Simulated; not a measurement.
## Ca2Sn: do the settings matter for the field gradients?

Cell: a computed structure from the Materials Project (it need not be an observed phase), taken as it stands.

```
CELL_PARAMETERS angstrom
7.94401 0.00000 0.00000
0.00000 5.06679 0.00000
0.00000 0.00000 9.56026
ATOMIC_POSITIONS crystal
Ca 0.84347 0.75000 0.42964
Ca 0.15653 0.25000 0.57036
Ca 0.34347 0.75000 0.07036
Ca 0.65653 0.25000 0.92964
Ca 0.97732 0.75000 0.81715
Ca 0.02268 0.25000 0.18285
Ca 0.47732 0.75000 0.68285
Ca 0.52268 0.25000 0.31715
Sn 0.24953 0.75000 0.39071
Sn 0.75047 0.25000 0.60929
Sn 0.74953 0.75000 0.10929
Sn 0.25047 0.25000 0.89071
```

Atom numbers follow the list; atoms alike are taken as one site, whose name carries the number of the first.

Reference run. All values are calculated (DFT, PBE, plane waves and PAW, scalar-relativistic, 420 eV cutoff, Γ-centred 4×7×4 k-points, Fermi–Dirac smearing 0.05 eV), not measured.

Task: The input is changed as follows: `scf.initial_density.chi_scale`: not typed → 0.0. What happens to V_zz (10²¹ V/m²) and η?

Result: 

```
site  atom  V_zz reference  η reference  V_zz changed  η changed
 Ca1     1            1.10         0.05          1.10       0.05
 Ca5     5            0.86         0.39          0.86       0.39
  Sn     9            2.51         0.62          2.51       0.63
```

No V_zz moves by more than 0.01. Mixing, solver and start steer the path to self-consistency, not the state that is reached here. SCF iterations: 7 and 9.

On the reference run: With no gap above 0.1 eV, as in a metal, the gradients can converge slowly in k. Without spin–orbit coupling (the program notes it for Sn) the gradients can shift by some per cent, and by up to a factor of two, as the program warns. Semilocal functionals make gaps too small and can close them, so the real compound need not be a metal.

Time and hardware: two timed runs behind this (inputs of 12 atoms) needed 1.7 min of wall time each, on one thread of Arm Neoverse V1. Launch command: `dft run input.yaml --threads 1 --pin off --max-ram 2560MiB --backend cpu --events-out ev --progress --plain --runs-dir out`. The hosts were shared with other jobs. The program was a development build.
